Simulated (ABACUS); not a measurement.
# SnPt (P6_3/mmc) in ABACUS: a series of runs

The runs below take SnPt through single point, with PBE.

Everything below comes from runs of ABACUS 3.10.1. Logs are shortened: lines on timing, memory, paths and dates and some standing lists are left out, and cuts for length are marked.

## (1) The structure

It takes space group P6_3/mmc (No. 194, hexagonal). Conventional cell: a = 4.101 Å, b = 4.101 Å, c = 5.441 Å, α = 90.00°, β = 90.00°, γ = 120.00°. Pt (site symmetry -3m) has 2 Pt at 2.72 Å and 6 Sn at 2.73 Å as nearest neighbours. Sn (site symmetry -6m2) is surrounded by 6 Pt at 2.73 Å.

## (2) Single point, PBE

INPUT

```
INPUT_PARAMETERS
suffix              SnPt
calculation         scf
basis_type          pw
pseudo_dir          ./
symmetry            1
dft_functional      pbe
ecutwfc             84
pseudo_rcut         7
nspin               1
nbands              39
ks_solver           dav
smearing_method     fd
smearing_sigma      0.00367493
scf_thr             1e-08
scf_nmax            100
mixing_type         broyden
mixing_beta         0.7
cal_force           1
cal_stress          1
kpar                4
```

STRU

```
ATOMIC_SPECIES
Pt 195.0840 Pt.upf
Sn 118.7100 Sn.upf

LATTICE_CONSTANT
1.8897261246

LATTICE_VECTORS
4.1014000000 0.0000000000 0.0000000000
-2.0507000000 3.5519165911 0.0000000000
0.0000000000 0.0000000000 5.4405000000

ATOMIC_POSITIONS
Direct

Pt
0.0
2
0.0000000000 0.0000000000 0.5000000000 1 1 1
0.0000000000 0.0000000000 0.0000000000 1 1 1

Sn
0.0
2
0.6666666667 0.3333333333 0.7500000000 1 1 1
0.3333333333 0.6666666667 0.2500000000 1 1 1
```

KPT

```
K_POINTS
0
Gamma
6 6 4 0 0 0
```

Potentials or basis: unnamed-code NC PBE, plane waves.

Command:

```console
OMP_NUM_THREADS=1 mpirun -np 4 abacus > log
```

running log:

```text
[... set-up lines left out ...]
 PW ALGORITHM --------------- ION=   1  ELEC=   1--------------------------------

 Notice: Threshold on eigenvalues was too large.
 hsover_error=0.64 > DRHO=0.183618
 Origin diag ethr = 0.01
 New diag ethr = 0.000286903

 Density error is 0.180152329679
                          Error Threshold = 0.000286903178665
----------------------------------------------------------
     Energy           Rydberg                 eV
----------------------------------------------------------
 E_KohnSham     -846.5718617973      -11518.2010869119
 E_Harris       -854.3552053910      -11624.0989092775
 E_Fermi        1.2576787980         17.1115979066
----------------------------------------------------------

 PW ALGORITHM --------------- ION=   1  ELEC=   2--------------------------------

 Density error is 0.15783973599
                          Error Threshold = 0.000281488015123
----------------------------------------------------------
     Energy           Rydberg                 eV
----------------------------------------------------------
 E_KohnSham     -846.5940378302      -11518.5028073183
 E_Harris       -840.3554112427      -11433.6219380346
 E_Fermi        1.2033272661         16.3721073779
----------------------------------------------------------

 PW ALGORITHM --------------- ION=   1  ELEC=   3--------------------------------

 Density error is 0.00785877336873
                          Error Threshold = 0.000246624587484
----------------------------------------------------------
     Energy           Rydberg                 eV
----------------------------------------------------------
 E_KohnSham     -846.6311091699      -11519.0071887703
 E_Harris       -847.8463885151      -11535.5419125268
 E_Fermi        1.2322339243         16.7654026393
----------------------------------------------------------

 PW ALGORITHM --------------- ION=   1  ELEC=   4--------------------------------

 Density error is 9.34985454454e-05
                          Error Threshold = 1.22793333886e-05
----------------------------------------------------------
     Energy           Rydberg                 eV
----------------------------------------------------------
 E_KohnSham     -846.6324869241      -11519.0259340787
 E_Harris       -846.6871375736      -11519.7694943112
 E_Fermi        1.2268516436         16.6921729531
----------------------------------------------------------

 PW ALGORITHM --------------- ION=   1  ELEC=   5--------------------------------

 Density error is 5.21497660058e-06
                          Error Threshold = 1.46091477258e-07
----------------------------------------------------------
     Energy           Rydberg                 eV
----------------------------------------------------------
 E_KohnSham     -846.6325193632      -11519.0263754355
 E_Harris       -846.6187753969      -11518.8393791801
 E_Fermi        1.2267154097         16.6903193958
----------------------------------------------------------

 PW ALGORITHM --------------- ION=   1  ELEC=   6--------------------------------

 Density error is 2.17843446122e-07
                          Error Threshold = 8.14840093841e-09
----------------------------------------------------------
     Energy           Rydberg                 eV
----------------------------------------------------------
 E_KohnSham     -846.6325200682      -11519.0263850267
 E_Harris       -846.6314814528      -11519.0122539389
 E_Fermi        1.2268456704         16.6920916841
----------------------------------------------------------

 PW ALGORITHM --------------- ION=   1  ELEC=   7--------------------------------

 Density error is 9.87292958749e-09
                          Error Threshold = 3.40380384566e-10
----------------------------------------------------------
     Energy           Rydberg                 eV
----------------------------------------------------------
 E_KohnSham     -846.6325201290      -11519.0263858539
 E_KS(sigma->0) -846.6318918426      -11519.0178375797
 E_Harris       -846.6323719774      -11519.0243701486
 E_band         -37.6742515382       -512.5844888045
 E_one_elec     -263.2577597854      -3581.8055757973
 E_Hartree      173.3173397734       2358.1033831205
 E_xc           -192.0603763513      -2613.1154784023
 E_Ewald        -564.6304671930      -7682.1916182264
 E_entropy(-TS) -0.0012565727        -0.0170965484
 E_descf        0.0000000000         0.0000000000
 E_exx          0.0000000000         0.0000000000
 E_Fermi        1.2268569144         16.6922446671
----------------------------------------------------------

 charge density convergence is achieved
 final etot is -11519.026386 eV
 EFERMI = 16.692244667 eV

 STATE ENERGY(eV) AND OCCUPATIONS    NSPIN == 1
 1/6 kpoint (Cartesian) = 0.0000 0.0000 0.0000 (6965 pws)
       1       -82.0006      0.0138889
       2       -81.9856      0.0138889
       3       -36.4281      0.0138889
       4       -36.1730      0.0138889
       5       -36.1730      0.0138889
       6       -36.1425      0.0138889
       7       -36.1425      0.0138889
       8       -36.1140      0.0138889
       9       -4.89760      0.0138889
      10       -4.89760      0.0138889
      11       -4.84700      0.0138889
      12       -4.84700      0.0138889
      13       -4.83932      0.0138889
      14       -4.82782      0.0138889
      15       -4.82782      0.0138889
      16       -4.82193      0.0138889
      17       -4.79930      0.0138889
      18       -4.79930      0.0138889
      19        5.26741      0.0138889
      20        10.2687      0.0138889
      21        10.4844      0.0138889
      22        10.9634      0.0138889
      23        11.2951      0.0138889
      24        11.2951      0.0138889
      25        12.4820      0.0138889
      26        12.4820      0.0138889
      27        13.4214      0.0138889
      28        13.4214      0.0138889
      29        14.7377      0.0138889
      30        14.7377      0.0138889
      31        17.9520    1.58707e-13
      32        18.5143    2.07252e-18
      33        18.5143    2.07252e-18
      34        20.5426    5.00306e-36
      35        21.5567    7.77783e-45
      36        22.0631    3.10703e-49
      37        22.0631    3.10703e-49
      38        22.6452    2.72906e-54
      39        23.4244    4.65411e-61

 2/6 kpoint (Cartesian) = -0.040637 0.023462 0.0000 (6941 pws)
       1       -82.0006      0.0833333
       2       -81.9856      0.0833333
       3       -36.4279      0.0833333
       4       -36.1737      0.0833333
       5       -36.1731      0.0833333
       6       -36.1430      0.0833333
       7       -36.1427      0.0833333
       8       -36.1140      0.0833333
       9       -4.89451      0.0833333
      10       -4.88753      0.0833333
      11       -4.85451      0.0833333
      12       -4.84108      0.0833333
      13       -4.83897      0.0833333
      14       -4.82366      0.0833333
      15       -4.82321      0.0833333
      16       -4.81358      0.0833333
      17       -4.81102      0.0833333
      18       -4.80102      0.0833333
      19        5.64019      0.0833333
      20        9.55492      0.0833333
      21        10.9113      0.0833333
      22        10.9216      0.0833333
      23        11.3535      0.0833333
      24        12.1159      0.0833333
      25        12.4185      0.0833333
      26        12.5088      0.0833333
      27        13.2037      0.0833333
      28        13.5182      0.0833333
      29        14.6917      0.0833333
      30        14.7425      0.0833333
      31        16.4337      0.0828625
      32        17.6729    2.53016e-10
      33        17.7481    5.62496e-11
      34        19.8815    1.65525e-29
      35        21.4586    3.31816e-43
      36        22.0853    1.19500e-48
      37        22.1552    2.95187e-49
      38        23.4916    7.28970e-61
      39        23.5619    1.78442e-61

 3/6 kpoint (Cartesian) = -0.081273 0.046923 0.0000 (6928 pws)
       1       -82.0006      0.0833333
       2       -81.9856      0.0833333
       3       -36.4277      0.0833333
       4       -36.1751      0.0833333
       5       -36.1734      0.0833333
       6       -36.1440      0.0833333
       7       -36.1431      0.0833333
       8       -36.1140      0.0833333
       9       -4.88800      0.0833333
      10       -4.88277      0.0833333
      11       -4.86949      0.0833333
      12       -4.83746      0.0833333
      13       -4.82597      0.0833333
      14       -4.82279      0.0833333
      15       -4.81536      0.0833333
      16       -4.80758      0.0833333
      17       -4.80476      0.0833333
      18       -4.80290      0.0833333
      19        6.68728      0.0833333
      20        8.85151      0.0833333
      21        10.5660      0.0833333
      22        11.3439      0.0833333
      23        11.6441      0.0833333
      24        11.9056      0.0833333
      25        12.8768      0.0833333
      26        13.0686      0.0833333
      27        13.5839      0.0833333
      28        13.7235      0.0833333
      29        14.3369      0.0833333
      30        14.6155      0.0833333
      31        14.7556      0.0833333
      32        16.1399      0.0833320
      33        16.7141      0.0326833
      34        18.6274    1.29421e-18
      35        19.9262    6.77504e-30
      36        21.7679    6.83305e-46
      37        22.8649    2.02091e-55
      38        23.3053    3.02305e-59
      39        23.4743    1.03018e-60

 4/6 kpoint (Cartesian) = 0.12191 0.21115 0.0000 (6944 pws)
       1       -82.0006      0.0416667
       2       -81.9856      0.0416667
       3       -36.4275      0.0416667
       4       -36.1758      0.0416667
       5       -36.1735      0.0416667
       6       -36.1445      0.0416667
       7       -36.1433      0.0416667
       8       -36.1141      0.0416667
       9       -4.89194      0.0416667
      10       -4.88454      0.0416667
      11       -4.87841      0.0416667
      12       -4.82839      0.0416667
      13       -4.82024      0.0416667
      14       -4.81459      0.0416667
      15       -4.81128      0.0416667
      16       -4.80683      0.0416667
      17       -4.80240      0.0416667
      18       -4.80210      0.0416667
      19        7.72589      0.0416667
      20        8.51108      0.0416667
      21        9.74805      0.0416667
      22        11.2892      0.0416667
      23        11.4031      0.0416667
      24        12.1453      0.0416667
      25        13.3469      0.0416667
      26        13.3725      0.0416667
      27        13.8323      0.0416667
      28        14.3295      0.0416667
      29        14.5835      0.0416667
      30        14.7207      0.0416667
      31        14.7648      0.0416667
      32        14.8793      0.0416667
      33        15.2386      0.0416667
      34        17.8066    8.71481e-12
      35        19.3983    1.30451e-25
      36        21.9388    1.11942e-47
      37        22.5082    1.26864e-52
      38        22.9216    3.25561e-56
      39        23.3045    1.53754e-59

 5/6 kpoint (Cartesian) = -0.040637 0.070385 0.0000 (6951 pws)
       1       -82.0006      0.0833333
       2       -81.9856      0.0833333
       3       -36.4277      0.0833333
       4       -36.1746      0.0833333
       5       -36.1735      0.0833333
       6       -36.1437      0.0833333
       7       -36.1431      0.0833333
       8       -36.1140      0.0833333
       9       -4.89728      0.0833333
      10       -4.87116      0.0833333
      11       -4.85314      0.0833333
      12       -4.85242      0.0833333
      13       -4.83199      0.0833333
      14       -4.82919      0.0833333
      15       -4.81780      0.0833333
      16       -4.80704      0.0833333
      17       -4.80528      0.0833333
      18       -4.79988      0.0833333
      19        6.35899      0.0833333
      20        9.01299      0.0833333
      21        10.7538      0.0833333
      22        11.3146      0.0833333
      23        11.6841      0.0833333
      24        11.8833      0.0833333
      25        12.6638      0.0833333
      26        12.9011      0.0833333
      27        13.4309      0.0833333
      28        13.7240      0.0833333
      29        14.5396      0.0833333
      30        14.6444      0.0833333
      31        14.7398      0.0833333
      32        16.2382      0.0833239
      33        17.2725    7.60318e-07
      34        20.3717    9.14915e-34
      35        20.3978    5.43161e-34
      36        20.6801    1.91647e-36
      37        21.4707    2.60367e-43
      38        23.2144    1.86268e-58
      39        23.5500    2.26728e-61

 6/6 kpoint (Cartesian) = 0.12191 0.16423 0.0000 (6950 pws)
       1       -82.0006       0.166667
       2       -81.9856       0.166667
       3       -36.4275       0.166667
       4       -36.1754       0.166667
       5       -36.1739       0.166667
       6       -36.1443       0.166667
       7       -36.1435       0.166667
       8       -36.1141       0.166667
       9       -4.90810       0.166667
      10       -4.86540       0.166667
      11       -4.86419       0.166667
      12       -4.83931       0.166667
      13       -4.83583       0.166667
      14       -4.82332       0.166667
      15       -4.80867       0.166667
      16       -4.80205       0.166667
      17       -4.79875       0.166667
      18       -4.79517       0.166667
      19        7.60339       0.166667
      20        8.61131       0.166667
      21        10.0169       0.166667
      22        11.2145       0.166667
      23        11.4388       0.166667
      24        12.3758       0.166667
      25        12.9412       0.166667
      26        13.0842       0.166667
      27        13.3643       0.166667
      28        14.1209       0.166667
      29        14.5826       0.166667
      30        14.6126       0.166667
      31        14.7325       0.166667
      32        15.1608       0.166667
      33        16.1696       0.166662
      34        18.8453    3.31606e-20
      35        19.1965    2.95429e-23
      36        20.5481    5.37410e-35
      37        20.8076    2.99733e-37
      38        22.9080    1.70846e-55
      39        25.2699    5.21540e-76

------------------------------------------------------------------------------------------
 TOTAL-FORCE (eV/Angstrom)
------------------------------------------------------------------------------------------
                       Pt1         0.0000000000         0.0000000000         0.0000000000
                       Pt2         0.0000000000         0.0000000000         0.0000000000
                       Sn1         0.0000000000         0.0000000000         0.0000000000
                       Sn2         0.0000000000         0.0000000000         0.0000000000
------------------------------------------------------------------------------------------

----------------------------------------------------------------
 TOTAL-STRESS (KBAR)
----------------------------------------------------------------
        77.4477111566         0.0000000000         0.0000000000
         0.0000000000        77.4477111558         0.0000000000
         0.0000000000         0.0000000000        78.2763519985
----------------------------------------------------------------
 TOTAL-PRESSURE: 77.723925 KBAR

 --------------------------------------------
 !FINAL_ETOT_IS -11519.0263858538764907 eV
 --------------------------------------------
```

It took 70 s on 4 MPI ranks of Intel Xeon Platinum 8259CL at 2.50GHz (Skylake/Cascade Lake), shared host; peak memory 0.76 GiB.

What came out:

* Free energy: -11519.0264 eV
* Pressure: 7.8 GPa
* Band gap on the k mesh: none (metal or under the smearing width)

[end of part 1 of 2]
